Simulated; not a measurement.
## PbI2 under changes of volume

One of the cells (41.788 Å³/atom); the others are scaled copies at fixed shape and fractional positions:

```
Pb I
1.0
     4.55500    0.00000    0.00000
    -2.27750    3.94475    0.00000
     0.00000    0.00000    6.97700
Pb I
1 2
Direct
  0.00000 0.00000 0.00000
  0.66667 0.33333 0.73500
  0.33333 0.66667 0.26500
```

```yaml
Program: an electronic-structure code
Functional: LDA
Potentials_or_basis: built-in PAW
Cutoff: "420 eV (not typed: the program's choice for these potentials)"
k_mesh: 7 × 7 × 4
Occupations: fermi-dirac, width 0.05 eV
Spin: no spin polarisation
```

| volume (Å³/atom) | energy over the lowest point (meV/atom) | pressure (GPa) | gap on the mesh (eV) | largest force (eV/Å) |
| --- | --- | --- | --- | --- |
| 39.281 | 2.35 | 0.8 | 1.97 | 0.258 |
| 40.117 | 0.00 | 0.1 | 2.00 | 0.140 |
| 40.953 | 1.06 | -0.5 | 2.02 | 0.030 |
| 41.788 | 5.16 | -1.1 | 2.04 | 0.071 |
| 42.624 | 11.97 | -1.5 | 2.05 | 0.164 |
| 43.460 | ? | ? | ? | ? |
| 44.296 | 32.50 | -2.4 | 2.08 | 0.330 |

What does the run at 43.460 Å³/atom give?

Energy over the lowest point 21.17 meV/atom; pressure -2.0 GPa; gap on the mesh 2.06 eV; largest force 0.250 eV/Å.

Worked out: A Birch-Murnaghan fit of order 3 (a polynomial in V^(-2/3)) to the other rows has its minimum at 40.26 Å³/atom with B0 = V·E''(V) = 31 GPa and B' = 4.7 at fixed shape and positions, which overstates the stiffness. It gives 21.17 meV/atom at 43.460 Å³/atom, against the run's 21.17, and -dE/dV = -2.0 GPa, against -2.0. A parabola through the other rows of the gap, of slope 0.627 eV per unit of ln V (its deformation potential) there, gives 2.07 eV, against the run's 2.06.

Energies are extrapolated to zero smearing.

Caveats: odd divisions of the mesh miss points on the zone boundary, where band edges often lie, so the gap on the mesh can be too wide; spin-orbit coupling is left out, which as a rule narrows the gap of such compounds by several tenths of an eV; the PAW data sets come from PBE, with cores solved anew for the run's functional, which leaves a small shift of forces and pressure.

A mesh can miss the band edges.

Timing: 7 timed runs behind this (LDA single point; inputs of 3 atoms) needed 7.3 to 17 s of wall time each (median 10 s), on 2 threads of Intel Xeon at 2.5 GHz (Skylake/Cascade Lake). Launch command: `dft run input.yaml --threads 2 --pin off --max-ram 5632MiB --backend cpu --events-out ev --progress --plain --runs-dir out`. The hosts were shared, so the times are rough. The program was a development build.
